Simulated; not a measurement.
**MgCu$_{4}$Sn: pressure against volume**

MgCu$_{4}$Sn, F-43m, a = 7.084 Å. The structure is a COD entry; whether it is the stable form wasn't checked. The program: PBE, PAW, 420 eV, Γ-centred 10×10×10 mesh on 6 atoms, Gaussian smearing 0.10 eV; no spin polarisation. Shape and atoms are relaxed at each volume; pressure is positive in compression.

```tsv
V (Å³/atom)	P (GPa)
13.035	?
13.479	11.93
13.924	7.22
14.368	3.29
14.812	0.00
15.257	-2.75
15.701	-5.05
16.293	-7.52
```

Question: Take V0 = 14.812 Å³/atom, fit the third-order Birch–Murnaghan form to the other rows, and predict the missing pressure.

Answer: With the Eulerian strain f = ½[(V0/V)^(2/3) − 1] and y = P/[3f(1 + 2f)^(5/2)], the form is the line y = B0 + 1.5 B0 (B0′ − 4) f. Rows (f, y): 0.03244, 104.8; 0.02104, 103.2; 0.01025, 101.7; -0.00977, 98.6; -0.01906, 97.3; -0.03078, 95.5. Means f = 0.0006867, y = 100.18; Σ(Δf)² = 0.003003, ΣΔfΔy = 0.4434; the slope is their ratio. y = 100.1 + 147.6 f GPa, so B0 = 100.1 GPa and B0′ = 4 + 2 × (147.6)/(3 × 100.1) = 4.98. At V = 13.035, f = 0.04447, y = 106.66 and P = 17.61 GPa. The run gave 17.56 GPa, so the fit is 0.05 GPa too high, a small miss on the scale of the series.

Wall times with 6 atoms in the input, where recorded: PBE relaxation (7 runs), 40 to 49 s each; PBE cell relaxation, 2.6 min. They ran on one thread of Arm Neoverse V2. The times give a sense of scale, and aren't a controlled comparison. The hosts were shared with other jobs. The program was a development build.
